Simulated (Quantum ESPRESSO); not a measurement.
A run of Quantum ESPRESSO 7.5:

File pw.in:

```
&CONTROL
  calculation = 'scf'
  prefix = 'pwscf'
  outdir = './tmp'
  pseudo_dir = './pseudo'
  tprnfor = .true.
  tstress = .true.
  disk_io = 'low'
/
&SYSTEM
  ibrav = 0
  nat = 2
  ntyp = 2
  ecutwfc = 45
  ecutrho = 360
  nbnd = 20
  occupations = 'smearing'
  smearing = 'mp'
  degauss = 0.01999163
  nspin = 2
  starting_magnetization(1) = 0
  starting_magnetization(2) = 0.2667
/
&ELECTRONS
  conv_thr = 4d-10
  electron_maxstep = 120
  mixing_beta = 0.3
/
ATOMIC_SPECIES
Se    78.9710 se_pbesol_v1.uspp.F.UPF
Mn    54.9380 mn_pbesol_v1.5.uspp.F.UPF
CELL_PARAMETERS angstrom
   0.0000000000    2.9100000000    2.9100000000
   2.9100000000    0.0000000000    2.9100000000
   2.9100000000    2.9100000000    0.0000000000
ATOMIC_POSITIONS crystal
Se     0.7500000000    0.7500000000    0.7500000000
Mn     0.0000000000    0.0000000000    0.0000000000
K_POINTS automatic
8 8 8 0 0 0
```

Contents of relax.in:

```
&CONTROL
  calculation = 'vc-relax'
  prefix = 'pwscf'
  outdir = './tmp'
  pseudo_dir = './pseudo'
  tprnfor = .true.
  tstress = .true.
  disk_io = 'low'
  nstep = 40
  forc_conv_thr = 0.0001
  etot_conv_thr = 1d-06
/
&SYSTEM
  ibrav = 0
  nat = 2
  ntyp = 2
  ecutwfc = 45
  ecutrho = 360
  nbnd = 20
  occupations = 'smearing'
  smearing = 'mp'
  degauss = 0.01999163
  nspin = 2
  starting_magnetization(1) = 0
  starting_magnetization(2) = 0.2667
/
&ELECTRONS
  conv_thr = 4d-10
  electron_maxstep = 120
  mixing_beta = 0.3
/
&IONS
  ion_dynamics = 'bfgs'
/
&CELL
  cell_dynamics = 'bfgs'
  press = 0
  press_conv_thr = 0.2
/
ATOMIC_SPECIES
Se    78.9710 se_pbesol_v1.uspp.F.UPF
Mn    54.9380 mn_pbesol_v1.5.uspp.F.UPF
CELL_PARAMETERS angstrom
   0.0000000000    2.9100000000    2.9100000000
   2.9100000000    0.0000000000    2.9100000000
   2.9100000000    2.9100000000    0.0000000000
ATOMIC_POSITIONS crystal
Se     0.7500000000    0.7500000000    0.7500000000
Mn     0.0000000000    0.0000000000    0.0000000000
K_POINTS automatic
8 8 8 0 0 0
```

The input scf2.in:

```
&CONTROL
  calculation = 'scf'
  prefix = 'pwscf'
  outdir = './tmp'
  pseudo_dir = './pseudo'
  tprnfor = .true.
  tstress = .true.
  disk_io = 'low'
/
&SYSTEM
  ibrav = 0
  nat = 2
  ntyp = 2
  ecutwfc = 45
  ecutrho = 360
  nbnd = 20
  occupations = 'smearing'
  smearing = 'mp'
  degauss = 0.01999163
  nspin = 2
  starting_magnetization(1) = 0
  starting_magnetization(2) = 0.2667
/
&ELECTRONS
  conv_thr = 1d-13
  electron_maxstep = 120
  mixing_beta = 0.3
  startingpot = 'file'
  startingwfc = 'file'
/
ATOMIC_SPECIES
Se    78.9710 se_pbesol_v1.uspp.F.UPF
Mn    54.9380 mn_pbesol_v1.5.uspp.F.UPF
CELL_PARAMETERS angstrom
   0.0000000000    2.9045331001    2.9045331001
   2.9045331001    0.0000000000    2.9045331001
   2.9045331001    2.9045331001    0.0000000000
ATOMIC_POSITIONS crystal
Se     0.7500000000    0.7500000000    0.7500000000
Mn     0.0000000000    0.0000000000    0.0000000000
K_POINTS automatic
8 8 8 0 0 0
```

Contents of ph.in:

```
phonons of MnSe
&INPUTPH
  prefix = 'pwscf'
  outdir = './tmp'
  tr2_ph = 1d-18
  fildyn = 'dyn'
  niter_ph = 90
  alpha_mix(1) = 0.4
/
0.0000000000 0.0000000000 0.0000000000
```

The input dynmat.in:

```
&INPUT
  fildyn = 'dyn'
  asr = 'crystal'
  filout = 'dynmat.disp'
  fileig = 'dynmat.eig'
/
```

Potentials or basis: GBRV 1.5 PBEsol.

Launch:

```bash
$ OMP_NUM_THREADS=1 pw.x -in pw.in > pw.out
$ OMP_NUM_THREADS=1 pw.x -in relax.in > relax.out
$ OMP_NUM_THREADS=1 pw.x -in scf2.in > scf2.out
$ OMP_NUM_THREADS=1 ph.x -in ph.in > ph.out
$ OMP_NUM_THREADS=1 dynmat.x -in dynmat.in > dynmat.out
```

Hardware: 1 thread of Intel(R) Xeon(R) Processor @ 2.50GHz (Skylake/Cascade Lake) (shared host).

Q: How long does it take, and how much memory?

A: Run time: 30 min on 1 thread of Intel(R) Xeon(R) Processor @ 2.50GHz (Skylake/Cascade Lake), on a shared host, peak memory 0.21 GiB. Counts: scf iterations 65, k pools 1, bands 20, ion steps 5, k points 29, g dense 38421.
